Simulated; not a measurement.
Input and command of a calculation (plane waves; scalar-relativistic PAW potentials unless the input names others):

```yaml
crystal:
  lattice:
    - [-1.643908, 1.643908, 2.504399]
    - [1.643908, -1.643908, 2.504399]
    - [1.643908, 1.643908, -2.504399]
  atoms:
    - { symbol: Zr, position: [0.0, 0.0, 0.0] }
    - { symbol: H, position: [0.75, 0.25, 0.5] }
basis:
  ecutwfc: 420
kpoints:
  mp_grid: { grid: [20, 20, 20] }
hamiltonian:
  xc: pbe
scf:
  occupation: { method: gaussian, width: 0.15 }
  max_iter: 60
output:
  forces: true
  eigenvalues: true
  stress: true
```

```bash
dft run input.yaml --threads 1 --pin off --max-ram 1228MiB --backend cpu --events-out ev --progress --plain --runs-dir out
```

Question: What will the program do with this input?

Answer: The program refuses it, because of a misspelt key (the key scf.occupations typed as occupation). With the key spelt rightly it is accepted.

Abridged log:
```
Error: YAML parse error: error: line 16 column 3: unknown field `occupation`, expected one of max_iter, algorithm, n_extra_bands, self_checks, convergence, lower_state_search, omitted_lower_state_checks, lower_solution_reach, mixing, occupations, eigensolver, initial_density, exx
  --> <input>:16:3
   |
14 |   xc: pbe
15 | scf:
16 |   occupation: { method: gaussian, width: 0.15 }
   |   ^ unknown field `occupation`, expected one of max_iter, algorithm, n_extra_bands, self_checks, convergence, lower_state_search, omitted_lower_state_checks, lower_solution_reach, mixing, occupations, eigensolver, initial_density, exx
17 |   max_iter: 60
18 | output:
   |
```